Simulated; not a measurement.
Clean, relaxed (111) surface of Ir, space group Fm-3m (No. 225) (top face towards +c; atoms held fixed, by place in the list: 1, 2, 3, 4, 5, 6, 7, 8):

```xyz
16
Lattice="5.4313 0.0000 0.0000 -2.7157 4.7037 0.0000 0.0000 0.0000 23.6520" Properties=species:S:1:pos:R:3 pbc="T T T"
Ir    1.3578    0.7839    8.5000
Ir    0.0000    3.1358    8.5000
Ir    4.0735    0.7839    8.5000
Ir    2.7157    3.1358    8.5000
Ir    2.7157    1.5679   10.7173
Ir    1.3578    3.9197   10.7173
Ir    0.0000    1.5679   10.7173
Ir   -1.3578    3.9197   10.7173
Ir   -1.3578    2.3518   12.9030
Ir    0.0000    0.0000   12.9030
Ir    1.3578    2.3518   12.9030
Ir    2.7157    0.0000   12.9030
Ir    0.0000    3.1358   15.0911
Ir    1.3578    0.7839   15.0911
Ir    2.7157    3.1358   15.0911
Ir    4.0735    0.7839   15.0911
```

All numbers below come from DFT PBE+D3(BJ), scalar-relativistic, plane waves, PAW. Cutoff 420 eV; k points 6×6×1 on the computed 16-atom cell (Γ-centred); Gaussian smearing, width 0.10 eV; no spin polarisation. The cell repeats along c with a dipole correction in the vacuum.

E_ads counts from the clean slab and the free adsorbate (spin-polarised where it has unpaired electrons); negative means bound. With the adsorbate the cell is lengthened along c to keep the vacuum.

Q: CF3 is put on the top face (one adsorbate per 25.5 Å²) at each of these sites and relaxed. Order them from strongest to weakest binding.
A. top (Ir) at (0.33, 0.67)
B. hollow (Ir-Ir-Ir) at (0.17, 0.33)

A: A (-2.29 eV), B (-0.84 eV).

Each end is the local minimum or symmetric point that its start leads to. The slab is only 6.7 Å thick, so the energies aren't converged with thickness.

Spin polarisation was left out, and a magnetic state may lie lower.

Wall time of the runs, where recorded: PBE+D3(BJ) cell relaxation, 1.9 s on 4 threads; PBE+D3(BJ) relaxation (4 runs, 4 to 20 atoms), 74 s to 5.8 min each on 1 to 4 threads. They ran on AMD EPYC 7R43 (Zen 3) or Intel Xeon Platinum 8488C (Sapphire Rapids), where recorded. Launch command of the longest: `dft run input.yaml --threads 4 --pin off --max-ram 10240MiB --backend cpu --events-out ev --progress --plain --runs-dir out`. Each time covers all that its run computed. Some hosts were shared, and the program was a development build.
